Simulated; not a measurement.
Input file:

```yaml
crystal:
  lattice:
    - [2.6156009824, 0.0, 0.0]
    - [-1.3078004912, 2.2651768969, 0.0]
    - [0.0, 0.0, 4.7841136286]
  atoms:
    - { symbol: Zn, position: [0.0, 0.0, 0.0] }
    - { symbol: Zn, position: [0.0, 0.0, 0.5] }
    - { symbol: H, position: [0.66666667, 0.33333333, 0.75] }
    - { symbol: H, position: [0.33333333, 0.66666667, 0.25] }
basis:
  ecutwfc: 420
kpoints:
  mp_grid: { grid: [18, 18, 10] }
hamiltonian:
  xc: pbe
scf:
  occupations: { method: gaussian, width: 0.1 }
output:
  forces: true
  stress: true
  eigenvalues: true
  populations: true
```

Command:
```bash
dft run input.yaml --threads 1 --pin off --max-ram 1331MiB --backend cpu --events-out ev --progress --plain --runs-dir out
```

Theory: DFT PBE, scalar-relativistic, plane waves, PAW.

Abridged output (iterations and final results):

```
SCF iter   1: F=—  HF=-6666.284975 eV  |F-HF|=—  |Δ(HF+E_count)|=         —  Δρ=7.07e-3  dr2=6.10e-3  ethr=1.77e-3  ⟨swp⟩=5.3  Hψ=18238  notcnv=0
SCF iter   2: F=—  HF=-6666.285248 eV  |F-HF|=—  |Δ(HF+E_count)|=   2.74e-4  Δρ=3.32e-3  dr2=1.58e-3  ethr=2.35e-5  ⟨swp⟩=2.2  Hψ=8113  notcnv=0
SCF iter   3: F=—  HF=-6666.285380 eV  |F-HF|=—  |Δ(HF+E_count)|=   1.31e-4  Δρ=2.37e-3  dr2=8.53e-4  ethr=6.08e-6  ⟨swp⟩=2.0  Hψ=6511  notcnv=0
SCF iter   4: F=—  HF=-6666.285040 eV  |F-HF|=—  |Δ(HF+E_count)|=   3.40e-4  Δρ=1.61e-4  dr2=2.45e-6  ethr=3.28e-6  ⟨swp⟩=2.0  Hψ=6187  notcnv=0
SCF iter   5: F=—  HF=-6666.285037 eV  |F-HF|=—  |Δ(HF+E_count)|=   2.49e-6  Δρ=5.42e-5  dr2=4.32e-7  ethr=9.42e-9  ⟨swp⟩=2.0  Hψ=6659  notcnv=0
SCF iter   6: F=—  HF=-6666.285038 eV  |F-HF|=—  |Δ(HF+E_count)|=   6.44e-7  Δρ=4.79e-5  dr2=2.90e-7  ethr=3.85e-10  ⟨swp⟩=6.4  Hψ=19415  notcnv=0
SCF iter   7: F=-6666.285038 eV  HF=-6666.285038 eV  |F-HF|=4.13e-9  |Δ(HF+E_count)|=   1.22e-7  Δρ=5.52e-6  dr2=5.13e-9  ethr=3.85e-10  ⟨swp⟩=3.4  Hψ=17161  notcnv=0
SCF 1 converged in 7 iterations: F = -6666.285038 eV  dr2 = 5.13e-9
SCF converged after 7 iterations
Free energy (F): -6666.285038 eV
Harris-Foulkes:  -6666.285038 eV  (|F-HF|=4.13e-9)
Internal energy: -6666.280383 eV  (E = F + TS)
E sigma→0 (E₀):  -6666.282710 eV
Entropy (-TS):   -0.004655 eV (-1.164 meV/atom)
Fermi energy:    14.084142 eV
--- Per-component energies (eV) ---
  E_band       = 159.882757
  E_kinetic    = 298.346328
  E_local      = -2900.735594  (includes V_loc(G=0)·N_el)
  E_nonlocal   = 1223.127290
  E_hartree    = 1226.247478
  E_xc         = -298.930539
  E_vxc        = -135.952494  (∫ρ·V_xc dr)
  E_paw        = -3646.708974  (= ΣΔE_a)
  E_vpaw       = -777.393787  (= ΣTr[D̂ρ^β])
  E_aug_tail   = -0.002575  (compensation charges beyond the density's cutoff)
  E_ewald      = -2567.623795
  E_smearing   = -0.004655  (= −TS)
--- Forces (eV/Å), atoms counted from 1 ---
  atom   1  Zn     0.00000000     0.00000000     0.00000000
  atom   2  Zn     0.00000000     0.00000000     0.00000000
  atom   3  H      0.00000000     0.00000000     0.00000000
  atom   4  H      0.00000000     0.00000000     0.00000000
--- Stress (GPa, compression-positive) ---
       44.019839       0.000000       0.000000
        0.000000      44.019839       0.000000
        0.000000       0.000000      63.751089
  P = ⅓ Tr σ = 50.5969 GPa (505.969 kbar)
--- Band table (eV; the first three rows and the last of 222) ---
  k-point 0: bands = ["-0.4967", "4.5916", "4.6220", "4.6372", "5.5086", "5.5086", "5.6874", "5.6874", "5.7718", "5.7718", "6.4031", "6.4031", "10.2279", "24.0904", "25.0505", "26.3662", "29.3796"]
  k-point 1: bands = ["-0.4306", "4.0225", "4.6126", "5.0154", "5.5131", "5.5131", "5.6831", "5.6831", "5.7862", "5.7862", "6.3866", "6.3866", "10.5396", "23.0786", "25.1095", "26.9146", "29.4712"]
  k-point 2: bands = ["-0.2331", "3.2807", "4.6738", "5.1823", "5.5262", "5.5262", "5.6705", "5.6705", "5.8283", "5.8283", "6.3391", "6.3391", "11.3895", "21.2936", "25.2830", "27.3154", "29.7429"]
  k-point 221: bands = ["4.0952", "4.0952", "5.2552", "5.2552", "5.7167", "5.7167", "5.7353", "5.7353", "5.8275", "5.8275", "10.2669", "10.2669", "13.5553", "13.5553", "14.2533", "14.2533", "23.5760"]
--- Löwdin populations: 4 sites ---
  site symbol q [e]
     0     Zn     11.1866
     1     Zn     11.1866
     2      H      1.4678
     3      H      1.4678
  spilling = 0.026583 (of n_electrons = 26.000000)
```

Self-consistency was reached.

Time and hardware: the PBE single point behind this (4 atoms in its input) took 15 s (wall time) on one thread (processor not recorded). The program was a development build.
